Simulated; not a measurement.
# AgI (F-43m): further runs

One crystal, AgI, is run at these levels: r2SCAN; tasks: single point, equation of state.

Everything below comes from runs of the program. Logs are shortened: lines on timing, memory, paths and dates and some standing lists are left out, and cuts for length are marked.

## 1. The crystal as given

Symmetry: F-43m, No. 216, cubic system. Conventional cell: a = 6.473 Å, b = 6.473 Å, c = 6.473 Å, α = 90.00°, β = 90.00°, γ = 90.00°. I (site symmetry -43m) is surrounded by 4 Ag at 2.80 Å. Ag (site symmetry -43m) has 4 I at 2.80 Å as nearest neighbours.

Measurements of this composition are mostly on another form, of space group No. 229.

## 2. Single point, r2SCAN, 31.87 Å³/atom (volume scaled by 0.94)

The input, input.yaml:

```yaml
crystal:
  lattice:
    - [0.0, 3.1704304409, 3.1704304409]
    - [3.1704304409, 0.0, 3.1704304409]
    - [3.1704304409, 3.1704304409, 0.0]
  atoms:
    - { symbol: I, position: [0.75, 0.75, 0.75] }
    - { symbol: Ag, position: [0.0, 0.0, 0.0] }
hamiltonian:
  xc: r2scan
  pseudopotentials: { kind: paw }
kpoints:
  mp_grid: { grid: [7, 7, 7] }
scf:
  occupations: { method: fermi_dirac, width: 0.05 }
output:
  forces: true
  stress: true
  eigenvalues: true
```

Potentials or basis: built-in PAW.

On the command line:

```sh
> dft run input.yaml --threads 2 --pin off --max-ram 5632MiB --backend cpu --events-out ev --progress --plain --runs-dir out
```

Output:

```text
Warning: RAYON_NUM_THREADS=2 ignored (pool sized by the plan → 2); use --threads N
Engine: dft, x86_64-unknown-linux-gnu
Pseudopotentials: kind: paw
Pseudopotential: I, paw, valence charge 17, recommended cutoff 500 eV (meta_gga), I.paw
Pseudopotential: Ag, paw, valence charge 19, recommended cutoff 500 eV (meta_gga), Ag.paw
Functional definition: r2SCAN
  parameter k0 = 0.174
  parameter k1 = 0.065
  parameter a1 = 4.9479
  exchange = r2scan_x(k0 = k0, k1 = k1, a1 = a1)
  correlation = r2scan_c
Crystal: 2 atoms, lattice volume = 63.736 Å³
Basis set: ecut = 500 eV, 1639 PW (Γ), exchange–correlation on 144×144×144 points (64 copies of the dense FFT grid, shifted against one another)
Bands: 22, of which v1, the nominal top of the filled ones, is band 18 counted from 1 (17 counted from 0)
Symmetry: 24 space group operations
Space group: F-43m (ITA 216), of the structure as read, at distance tolerance 4.0e-5 Å
k-points: 20 of 343 (time reversal used)
Non-local potential: I, projectors of the file, l = 0: 2, l = 1: 2, l = 2: 2, l = 3: 2
Non-local potential: Ag, projectors of the file, l = 0: 3, l = 1: 2, l = 2: 2, l = 3: 1
PAW form: soft (Blöchl's): semilocal exchange-correlation on the pseudo side does not see the compensation charge
PAW frozen core: I, regenerated for the run's functional (the file was generated under x = pbe(κ = 0.804, μ = 0.2195149727645171), c = pbe(β = 0.06672455060314922))
PAW frozen core: Ag, regenerated for the run's functional (the file was generated under x = pbe(κ = 0.804, μ = 0.2195149727645171), c = pbe(β = 0.06672455060314922))
PAW one-centre angular grid: I, 590 points (default); XC on 160 Gauss nodes
PAW one-centre angular grid: Ag, 590 points (default); XC on 160 Gauss nodes
Initial density: superposition of atomic densities (neutral atoms: chi_scale 0, normalization atom), corrected by the library's trained network
Initial wavefunctions: pseudopotential atomic-orbital guess
Functional: x = r2scan, c = r2scan; τ floored in thin density (d = 2e-4 eV/Å³)
SCF iter   1: F=—  HF=-15132.495452 eV  |F-HF|=—  |Δ(HF+E_count)|=         —  Δρ=6.36e-3  dr2=2.40e-2  dr2_τ=3.59e-3  ethr=1.77e-3  ⟨swp⟩=6.2  Hψ=2180  notcnv=0
preconditioner: auto → none  [insulator: Δε(μ)=1.837 eV  Ē_g=10.577 eV  σ=0.050 eV  W_gap=1.00  n_scr=14 (ndim 8)  ℏωp=19.7 eV  f_vac=0.196  D(μ)=0.00/eV (n_scr^D=0)  ε∞_Penn≈4.5]
SCF iter   2: F=—  HF=-15132.497319 eV  |F-HF|=—  |Δ(HF+E_count)|=   1.87e-3  Δρ=3.93e-3  dr2=6.21e-3  dr2_τ=1.06e-3  ethr=6.68e-5  ⟨swp⟩=4.0  Hψ=1092  notcnv=0
SCF iter   3: F=—  HF=-15132.496040 eV  |F-HF|=—  |Δ(HF+E_count)|=   1.28e-3  Δρ=1.67e-3  dr2=6.75e-4  dr2_τ=8.83e-5  ethr=1.73e-5  ⟨swp⟩=2.0  Hψ=597  notcnv=0
SCF iter   4: F=—  HF=-15132.496413 eV  |F-HF|=—  |Δ(HF+E_count)|=   3.73e-4  Δρ=2.47e-4  dr2=3.61e-5  dr2_τ=4.34e-6  ethr=1.87e-6  ⟨swp⟩=2.0  Hψ=620  notcnv=0
SCF iter   5: F=—  HF=-15132.496413 eV  |F-HF|=—  |Δ(HF+E_count)|=   4.11e-8  Δρ=6.38e-5  dr2=1.92e-6  dr2_τ=1.14e-7  ethr=1.00e-7  ⟨swp⟩=2.0  Hψ=714  notcnv=0
SCF iter   6: F=-15132.496413 eV  HF=-15132.496413 eV  |F-HF|=3.68e-8  |Δ(HF+E_count)|=   3.51e-7  Δρ=9.39e-6  dr2=5.43e-8  dr2_τ=9.21e-9  ethr=2.78e-10  ⟨swp⟩=5.1  Hψ=2399  notcnv=0
SCF 1 converged in 6 iterations: F = -15132.496413 eV  dr2 = 5.43e-8
SCF converged after 6 iterations
Free energy (F): -15132.496413 eV
Harris-Foulkes:  -15132.496413 eV  (|F-HF|=3.68e-8)
Internal energy: -15132.496413 eV  (E = F + TS)
E sigma→0 (E₀):  -15132.496413 eV
Fermi energy:    8.593803 eV
--- Per-component energies (eV) ---
  E_band       = -785.752790
  E_kinetic    = 718.554584
  E_local      = -5355.122676  (includes V_loc(G=0)·N_el)
  E_nonlocal   = -6.335703
  E_hartree    = 2545.490725
  E_xc         = -298.459549
  E_vxc        = -401.492830  (∫ρ·V_xc dr)
  E_paw        = -8764.092998  (= ΣΔE_a)
  E_vpaw       = -859.420666  (= ΣTr[D̂ρ^β])
  E_aug_tail   = 0.000019  (compensation charges beyond the density's cutoff)
  E_vtau       = 27.068799  (kinetic-family band-sum trace: ∫τ·v_τ [+ j·A + Jᵃ·Aᵃ] dr)
  E_ewald      = -3972.094557
  E_core_change = -0.436258  (= ΣΔE_core)
  E_smearing   = -0.000000  (= −TS)
  E_closure    = -0.000000  (closes the sum)
  Σ components = -15132.496413   (vs F -15132.496413, Δ=0.00e0)
--- Forces (eV/Å), atoms counted from 1 ---
  atom   1  I      0.00000000    -0.00000000    -0.00000000
  atom   2  Ag    -0.00000000    -0.00000000    -0.00000000
  max |Σ_I F_I| component: 2.08e-17 eV/Å
--- Stress (GPa, compression-positive) ---
        4.258856      -0.000000      -0.000000
       -0.000000       4.258856       0.000000
       -0.000000       0.000000       4.258856
  P = ⅓ Tr σ = 4.2589 GPa (42.589 kbar)
--- Band table (eV; the first three rows and the last of 20) ---
  k-point 0: bands = ["-85.6606", "-48.3223", "-48.3223", "-48.3223", "-38.3371", "-38.3371", "-38.3371", "-38.3300", "-38.3300", "-5.9785", "2.8323", "2.8323", "2.8323", "4.1767", "4.1767", "7.6486", "7.6486", "7.6486", "9.4742", "13.7950", "13.7950", "13.7950"]
  k-point 1: bands = ["-85.6606", "-48.3223", "-48.3223", "-48.3223", "-38.3372", "-38.3371", "-38.3371", "-38.3299", "-38.3299", "-5.9123", "2.8027", "2.8729", "2.8729", "4.1714", "4.1714", "6.7622", "7.4833", "7.4833", "10.2193", "13.5271", "14.0392", "14.0392"]
  k-point 2: bands = ["-85.6606", "-48.3224", "-48.3223", "-48.3223", "-38.3374", "-38.3371", "-38.3371", "-38.3299", "-38.3299", "-5.7576", "2.7924", "2.9606", "2.9606", "4.1770", "4.1770", "5.4497", "7.1278", "7.1278", "10.8193", "14.0150", "14.3186", "14.3186"]
  k-point 19: bands = ["-85.6606", "-48.3224", "-48.3224", "-48.3223", "-38.3376", "-38.3373", "-38.3371", "-38.3299", "-38.3298", "-5.4930", "2.8713", "3.1934", "3.4253", "4.0957", "4.3225", "4.5823", "5.2487", "5.9100", "12.5375", "13.2409", "14.7421", "15.5217"]
```

Wall time 14 s (2 threads of Intel Xeon at 2.50GHz (Skylake/Cascade Lake), shared host); peak memory 0.55 GiB.

What came out:

```yaml
Free_energy: -15132.4964 eV
Pressure: 4.3 GPa
Band_gap_on_the_k_mesh: 1.83 eV, direct
```

Caveat: odd divisions of the mesh miss points on the zone boundary, where band edges often lie, so the gap on the mesh can be too wide; spin-orbit coupling is left out, which moves the levels of the heavy elements; the PAW data sets come from PBE, with cores solved anew for the run's functional, which leaves a small shift of forces and pressure.

## 3. Single point, r2SCAN, 32.55 Å³/atom (volume scaled by 0.96)

input.yaml, as its differences from that of step 2:

```diff
@@ -2,5 +2,5 @@
   lattice:
-    - [0.0, 3.1704304409, 3.1704304409]
-    - [3.1704304409, 0.0, 3.1704304409]
-    - [3.1704304409, 3.1704304409, 0.0]
+    - [0.0, 3.1927581514, 3.1927581514]
+    - [3.1927581514, 0.0, 3.1927581514]
+    - [3.1927581514, 3.1927581514, 0.0]
   atoms:
```

Potentials or basis: built-in PAW.

On the command line:

```sh
> dft run input.yaml --threads 2 --pin off --max-ram 5632MiB --backend cpu --events-out ev --progress --plain --runs-dir out
```

Wall time 8.8 s (2 threads of Intel Xeon at 2.50GHz (Skylake/Cascade Lake), shared host); peak memory 0.56 GiB.

The run converged. Its results:

```yaml
Free_energy: -15132.5281 eV
Pressure: 3.3 GPa
Band_gap_on_the_k_mesh: 1.82 eV, direct
```

Caveat: odd divisions of the mesh miss points on the zone boundary, where band edges often lie, so the gap on the mesh can be too wide; spin-orbit coupling is left out, which moves the levels of the heavy elements; the PAW data sets come from PBE, with cores solved anew for the run's functional, which leaves a small shift of forces and pressure.

## 4. Single point, r2SCAN, 33.22 Å³/atom (volume scaled by 0.98)

input.yaml, as its differences from that of step 3:

```diff
@@ -2,5 +2,5 @@
   lattice:
-    - [0.0, 3.1927581514, 3.1927581514]
-    - [3.1927581514, 0.0, 3.1927581514]
-    - [3.1927581514, 3.1927581514, 0.0]
+    - [0.0, 3.214777869, 3.214777869]
+    - [3.214777869, 0.0, 3.214777869]
+    - [3.214777869, 3.214777869, 0.0]
   atoms:
```

On the command line:

```sh
> dft run input.yaml --threads 2 --pin off --max-ram 5632MiB --backend cpu --events-out ev --progress --plain --runs-dir out
```

It took 8 s on 2 threads of Intel Xeon at 2.50GHz (Skylake/Cascade Lake), shared host; peak memory 0.56 GiB.

Results (log left out):

```yaml
Free_energy: -15132.5518 eV
Pressure: 2.4 GPa
Band_gap_on_the_k_mesh: 1.82 eV, direct
```

Caveat: odd divisions of the mesh miss points on the zone boundary, where band edges often lie, so the gap on the mesh can be too wide; spin-orbit coupling is left out, which moves the levels of the heavy elements; the PAW data sets come from PBE, with cores solved anew for the run's functional, which leaves a small shift of forces and pressure.

## 5. Single point, r2SCAN, 33.90 Å³/atom

input.yaml, as its differences from that of step 4:

```diff
@@ -2,5 +2,5 @@
   lattice:
-    - [0.0, 3.214777869, 3.214777869]
-    - [3.214777869, 0.0, 3.214777869]
-    - [3.214777869, 3.214777869, 0.0]
+    - [0.0, 3.2365, 3.2365]
+    - [3.2365, 0.0, 3.2365]
+    - [3.2365, 3.2365, 0.0]
   atoms:
```

On the command line:

```sh
> dft run input.yaml --threads 2 --pin off --max-ram 5632MiB --backend cpu --events-out ev --progress --plain --runs-dir out
```

It took 9.8 s on 2 threads of Intel Xeon at 2.50GHz (Skylake/Cascade Lake), shared host; peak memory 0.56 GiB.

Results (log left out):

```yaml
Free_energy: -15132.5684 eV
Pressure: 1.6 GPa
Band_gap_on_the_k_mesh: 1.82 eV, direct
```

Caveat: odd divisions of the mesh miss points on the zone boundary, where band edges often lie, so the gap on the mesh can be too wide; spin-orbit coupling is left out, which moves the levels of the heavy elements; the PAW data sets come from PBE, with cores solved anew for the run's functional, which leaves a small shift of forces and pressure.

## 6. Single point, r2SCAN, 34.58 Å³/atom (volume scaled by 1.02)

input.yaml, as its differences from that of step 5:

```diff
@@ -2,5 +2,5 @@
   lattice:
-    - [0.0, 3.2365, 3.2365]
-    - [3.2365, 0.0, 3.2365]
-    - [3.2365, 3.2365, 0.0]
+    - [0.0, 3.2579343995, 3.2579343995]
+    - [3.2579343995, 0.0, 3.2579343995]
+    - [3.2579343995, 3.2579343995, 0.0]
   atoms:
```

Potentials or basis: built-in PAW.

On the command line:

```sh
> dft run input.yaml --threads 2 --pin off --max-ram 5632MiB --backend cpu --events-out ev --progress --plain --runs-dir out
```

Wall time 9.1 s (2 threads of Intel Xeon at 2.50GHz (Skylake/Cascade Lake), shared host); peak memory 0.56 GiB.

Results (log left out):

* Free energy: -15132.5787 eV
* Pressure: 0.9 GPa
* Band gap on the k mesh: 1.82 eV, direct

Caveat: odd divisions of the mesh miss points on the zone boundary, where band edges often lie, so the gap on the mesh can be too wide; spin-orbit coupling is left out, which moves the levels of the heavy elements; the PAW data sets come from PBE, with cores solved anew for the run's functional, which leaves a small shift of forces and pressure.

## 7. Single point, r2SCAN, 35.26 Å³/atom (volume scaled by 1.04)

input.yaml, as its differences from that of step 6:

```diff
@@ -2,5 +2,5 @@
   lattice:
-    - [0.0, 3.2579343995, 3.2579343995]
-    - [3.2579343995, 0.0, 3.2579343995]
-    - [3.2579343995, 3.2579343995, 0.0]
+    - [0.0, 3.2790904105, 3.2790904105]
+    - [3.2790904105, 0.0, 3.2790904105]
+    - [3.2790904105, 3.2790904105, 0.0]
   atoms:
```

On the command line:

```sh
> dft run input.yaml --threads 2 --pin off --max-ram 5632MiB --backend cpu --events-out ev --progress --plain --runs-dir out
```

It took 9 s on 2 threads of Intel Xeon at 2.50GHz (Skylake/Cascade Lake), shared host; peak memory 0.57 GiB.

Results (log left out):

```yaml
Free_energy: -15132.5834 eV
Pressure: 0.2 GPa
Band_gap_on_the_k_mesh: 1.82 eV, direct
```

Caveat: odd divisions of the mesh miss points on the zone boundary, where band edges often lie, so the gap on the mesh can be too wide; spin-orbit coupling is left out, which moves the levels of the heavy elements; the PAW data sets come from PBE, with cores solved anew for the run's functional, which leaves a small shift of forces and pressure.

## 8. Single point, r2SCAN, 35.94 Å³/atom (volume scaled by 1.06)

input.yaml, as its differences from that of step 7:

```diff
@@ -2,5 +2,5 @@
   lattice:
-    - [0.0, 3.2790904105, 3.2790904105]
-    - [3.2790904105, 0.0, 3.2790904105]
-    - [3.2790904105, 3.2790904105, 0.0]
+    - [0.0, 3.2999768998, 3.2999768998]
+    - [3.2999768998, 0.0, 3.2999768998]
+    - [3.2999768998, 3.2999768998, 0.0]
   atoms:
```

On the command line:

```sh
> dft run input.yaml --threads 2 --pin off --max-ram 5632MiB --backend cpu --events-out ev --progress --plain --runs-dir out
```

Wall time 14 s (2 threads of Intel Xeon at 2.50GHz (Skylake/Cascade Lake), shared host); peak memory 0.57 GiB.

The run converged. Its results:

| Quantity | Value |
| --- | --- |
| Free energy | -15132.5831 eV |
| Pressure | -0.3 GPa |
| Band gap on the k mesh | 1.82 eV, direct |

Caveat: odd divisions of the mesh miss points on the zone boundary, where band edges often lie, so the gap on the mesh can be too wide; spin-orbit coupling is left out, which moves the levels of the heavy elements; the PAW data sets come from PBE, with cores solved anew for the run's functional, which leaves a small shift of forces and pressure.

## 9. Equation of state, r2SCAN

Potentials or basis: built-in PAW.

This step only gathers the single runs of the series.

What came out:

```
Equilibrium volume                      : 35.56 Å³/atom
Bulk modulus                            : 29 GPa
Pressure derivative of the bulk modulus : 5.3
```

Energy against volume, from the lowest point:
| volume (Å³/atom) | energy (meV/atom) |
| --- | --- |
| 31.868 | 43.47 |
| 32.546 | 27.62 |
| 33.224 | 15.77 |
| 33.902 | 7.48 |
| 34.580 | 2.35 |
| 35.258 | 0.00 |
| 35.936 | 0.13 |

Caveat: the PAW data sets were made with another functional, which shifts forces and pressure a little.
